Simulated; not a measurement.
**Equilibrium volume of Ba by functional**

```xyz
1
Lattice="-2.5000 2.5000 2.5000 2.5000 -2.5000 2.5000 2.5000 2.5000 -2.5000" Properties=species:S:1:pos:R:3 pbc="T T T"
Ba    0.0000    0.0000    0.0000
```

The cell is a measured one (Crystallography Open Database entry 9008528); the temperature and pressure of the measurement aren't taken into account, and nothing was relaxed.

Spin–orbit coupling is left out, though it moves levels of the heavy atoms by tenths of an eV or more.

All-electron LAPW, scalar-relativistic.

Numerical set-up: a Γ-centred 10×10×10 k mesh, Fermi–Dirac smearing of 0.05 eV, basis error target 0.5 meV/atom, no spin polarisation.

With PBE, a Birch–Murnaghan fit over five volumes gives V0 = 63.28 Å³/atom, B0 = 8.7 GPa and B0′ = 3.11. At the listed cell (62.50 Å³/atom) the functionals give these pressures:

| functional | P (GPa) |
| --- | --- |
| PBE | 0.11 |
| LDA | -1.23 |
| PBEsol | -0.60 |
| r²SCAN | 0.36 |

(1) Taking the stiffness at this cell, B = B0 + B0′P = 9.1 GPa, to hold for all functionals, estimate each one's zero-pressure volume for this shape.

Results:

(1) Murnaghan's form from the cell, V0 = V (1 − B0′P/B)^(−1/B0′), gives PBEsol 58.84, r²SCAN 65.20 Å³/atom, against 63.28 for PBE; in length, PBEsol -2.4 %, r²SCAN +1.0 % from PBE. Each functional's own stiffness differs, by 20 to 30 % at times, and the shifts of volume are uncertain by as much. LDA lies too far from zero pressure for this estimate.

Timing: 8 timed runs behind this needed 3.6 to 7.7 s of wall time each (median 5.1 s), on one thread of Intel Xeon Platinum 8375C (Ice Lake), where recorded. Launch command: `dft run input.yaml --threads 1 --pin off --max-ram 2048MiB --backend cpu --events-out ev --progress --plain --runs-dir out`. Some hosts were shared with other jobs. The program was a development build.
